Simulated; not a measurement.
## InGaP2: the effect of functional

The system is InGaP2.

```
In Ga P
1.0
     2.01376    1.16265    6.58982
    -2.01376    1.16265    6.58982
     0.00000   -2.32530    6.58982
In Ga P
1 1 2
Direct
  0.49975 0.49975 0.49975
  0.99978 0.99978 0.99978
  0.37004 0.37004 0.37004
  0.88043 0.88043 0.88043
```

The cell comes from a database or a generator and needn't be the stable form of this composition.

The cell isn't the ideal one: volume scaled by 0.98.

Alike in all runs:

| Item | Value |
| --- | --- |
| Program | unnamed code |
| Task | single point |
| Potentials or basis | all-electron LAPW, scalar-relativistic |
| Basis error allowed | 0.002 eV/atom |
| k mesh | 8 × 8 × 8 |
| Occupations | fermi-dirac, width 0.05 eV |
| Spin | no spin polarisation |

```tsv
functional	cutoff	gap on the mesh (eV)	pressure (GPa)	largest force (eV/Å)
LDA	255 eV (chosen from the basis error)	?	?	?
PBEsol	254 eV (chosen from the basis error)	0.59	-1.3	0.07
r2SCAN	254 eV (chosen from the basis error)	1.06	-0.5	0.06
```

**Question.** What does the run with functional LDA give?

**Answer.** gap on the mesh 0.47 eV; pressure -3.1 GPa; largest force 0.06 eV/Å.

Caveats: spin-orbit coupling is left out, which moves the levels of the heavy elements.

A k mesh can miss the band edges.

Wall time of the runs with 4 atoms in the input: PBEsol single point, 53 s; LDA single point, 57 s; r2SCAN single point, 59 s. They ran on 2 threads of Intel Xeon at 2.7 GHz. The times give a sense of scale, and aren't a controlled comparison. The hosts were shared, and the program was a development build.
